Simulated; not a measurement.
# Bi4Se3: competing structures

The calculation used DFT PBE, scalar-relativistic, plane waves, PAW. All cells share a 420 eV cutoff and Γ-centred k meshes spaced at most about 0.3 Å⁻¹ (about 0.25 or finer for metals, 2π included). No spin polarisation.

Formation energies are uncorrected and refer to the elements' standard structures at the same level.

All energies are static (0 K, no zero-point motion). Only the structures computed here compete, so a lower one can exist. These runs have no spin–orbit coupling, which can matter for Bi. The reference form of Se is held partly by dispersion forces, which this level lacks.

Invented guesses and database cells were relaxed alike, and ends that match in structure were merged. ΔE counts from the first row. Coordination counts Se atoms around Bi (those within 1.25 times the shortest such distance or 1.15 times the sum of covalent radii; the shortest distance is added where it is long for a bond; a slash parts the counts of unlike sites). The ends were matched against large subsets of the Crystallography Open Database and the Materials Project, so a missing match doesn't prove that a structure is unreported.

```tsv
#	reached from	type and space group	atoms	Å³/atom	coordination	ΔE (meV/atom)	gap on mesh (eV)	in databases
1	a cell as deposited in COD	R-3m (No. 166)	7	31.9	Bi 3 from 3.6 Å/6	0	0.00	COD
2	random cell	Pm-3m (No. 221)	7	32.8	Bi 4/12 from 4.3 Å	252	0.00	no match
3	random cell	Im-3m (No. 229)	7	28.3	Bi 6 from 3.2 Å	302	0.00	no match
4	random cell	P6/mmm (No. 191)	7	35.9	Bi 3 from 3.6 Å	491	0.00	no match
```

The lowest: Space group R-3m (No. 166), trigonal, a = 4.314 Å, c = 41.516 Å. Around Bi on its first site lie 3 Se at 2.92 Å and 3 Se at 3.11 Å; Bi on its second site is surrounded by 3 Bi at 3.04 Å; Se on a site of symmetry -3m has 6 Bi at 3.11 Å; around Se on a site of symmetry 3m lie 3 Bi at 2.92 Å. Its energy over the elements is −0.27 eV/atom. It is a structure that the Crystallography Open Database (COD) lists.

```
Bi Se
1.0
     2.15716    1.24544   13.83869
    -2.15716    1.24544   13.83869
     0.00000   -2.49088   13.83869
Bi Se
4 3
Direct
  0.28836 0.28836 0.28836
  0.71164 0.71164 0.71164
  0.14560 0.14560 0.14560
  0.85440 0.85440 0.85440
  0.00000 0.00000 0.00000
  0.41502 0.41502 0.41502
  0.58498 0.58498 0.58498
```

The second: Space group Pm-3m (No. 221), cubic, a = 6.125 Å. Around Bi on a site of symmetry 4/mmm lie 2 Bi at 3.06 Å and 4 Se at 3.06 Å; Bi on a site of symmetry m-3m has 6 Bi at 3.06 Å; Se has 4 Bi at 3.06 Å. Counting Se atoms around Bi, the first has Bi 3 from 3.6 Å/6 and the second has Bi 4/12 from 4.3 Å. Cells relaxed within their symmetry can be saddle points. Some types were kept out of the candidates beforehand, so the set may lack a known form.
